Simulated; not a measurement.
Input of a run:

input.yaml

```yaml
crystal:
  lattice:
    - [1.593572, -2.3604228448, 0.0]
    - [1.593572, 2.3604228448, 0.0]
    - [0.0, 0.0, 4.2507215034]
  atoms:
    - { symbol: Mo, position: [0.0, 0.0, 0.0] }
    - { symbol: Ti, position: [0.5, 0.5, 0.5] }
kpoints:
  mp_grid: { grid: [10, 10, 6] }
scf:
  occupations: { method: fermi_dirac, width: 0.05 }
hamiltonian:
  xc: pbesol
  pseudopotentials: { kind: all_electron, lapw: { basis_error: 0.001 } }
output:
  forces: true
  stress: true
  eigenvalues: true
  populations: true
```

Potentials or basis: all-electron LAPW, scalar-relativistic.

Run with:

```console
$ dft run input.yaml --threads 1 --pin off --max-ram 3072MiB --backend cpu --events-out ev --progress --plain --runs-dir out
```

(1) What does it give for the Loewdin charges?

(2) What does it give for the pressure?

(3) What does it give for the band gap on the k mesh?

## Answers

(1) Mo -0.23; Ti +0.37 e.

(2) -6.6 GPa.

(3) none (metal or under the smearing width).

The PBEsol single point behind this (2 atoms in its input) took 26 s (wall time) on one thread of AMD EPYC 7R43 (Zen 3), with a peak memory of 0.53 GiB. The host was shared, and the program was a development build.
